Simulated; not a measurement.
# Cd2SeS under changes of volume

One of the cells (28.023 Å³/atom); the others are scaled copies at fixed shape and fractional positions:

```
Cd Se S
1.0
     4.29765    0.00000    0.00000
    -2.14883    3.72188    0.00000
     0.00000    0.00000    7.00787
Cd Se S
2 1 1
Direct
  0.33333 0.66667 0.00964
  0.00000 0.00000 0.49023
  0.33333 0.66667 0.62575
  0.00000 0.00000 0.12238
```

The cell comes from a database or a generator and needn't be the stable form of this composition.

* Program: an electronic-structure code
* Functional: PBEsol
* Potentials or basis: built-in PAW
* Cutoff: 420 eV (not typed: the program's choice for these potentials)
* k mesh: 7 × 7 × 4
* Occupations: fermi-dirac, width 0.05 eV
* Spin: no spin polarisation

| volume (Å³/atom) | energy over the lowest point (meV/atom) | pressure (GPa) | gap on the mesh (eV) | largest force (eV/Å) |
| --- | --- | --- | --- | --- |
| 26.342 | 0.00 | 0.1 | 0.69 | 0.060 |
| 26.902 | 1.71 | -1.0 | 0.65 | 0.049 |
| 27.463 | 7.18 | -2.1 | 0.60 | 0.040 |
| 28.023 | 15.97 | -3.0 | 0.56 | 0.031 |
| 28.584 | 27.70 | -3.7 | 0.52 | 0.024 |
| 29.144 | ? | ? | ? | ? |
| 29.705 | 58.72 | -5.1 | 0.44 | 0.042 |

Task: What does the run at 29.144 Å³/atom give?

Result: Energy over the lowest point 42.06 meV/atom; pressure -4.4 GPa; gap on the mesh 0.48 eV; largest force 0.030 eV/Å.

Worked out: A Birch-Murnaghan fit of order 3 (a polynomial in V^(-2/3)) to the other rows has its minimum at 26.38 Å³/atom with B0 = V·E''(V) = 56 GPa and B' = 4.7 at fixed shape and positions, which overstates the stiffness. It gives 42.04 meV/atom at 29.144 Å³/atom, against the run's 42.06, and -dE/dV = -4.4 GPa, against -4.4. A straight line through the other rows of the gap, of slope -2.09 eV per unit of ln V (its deformation potential), gives 0.48 eV, against the run's 0.48.

Energies are extrapolated to zero smearing.

Caveats: odd divisions of the mesh miss points on the zone boundary, where band edges often lie, so the gap on the mesh can be too wide; the PAW data sets come from PBE, with cores solved anew for the run's functional, which leaves a small shift of forces and pressure.

Spin-orbit coupling on Cd, Se is left out.

Cost: 7 timed runs behind this (PBEsol single point; inputs of 4 atoms) needed 6.3 to 8.4 s of wall time each (median 8 s), on one thread of Intel Xeon at 2.3 GHz. Launch command: `dft run input.yaml --threads 1 --pin off --max-ram 3584MiB --backend cpu --events-out ev --progress --plain --runs-dir out`. The hosts were shared, and the program was a development build.
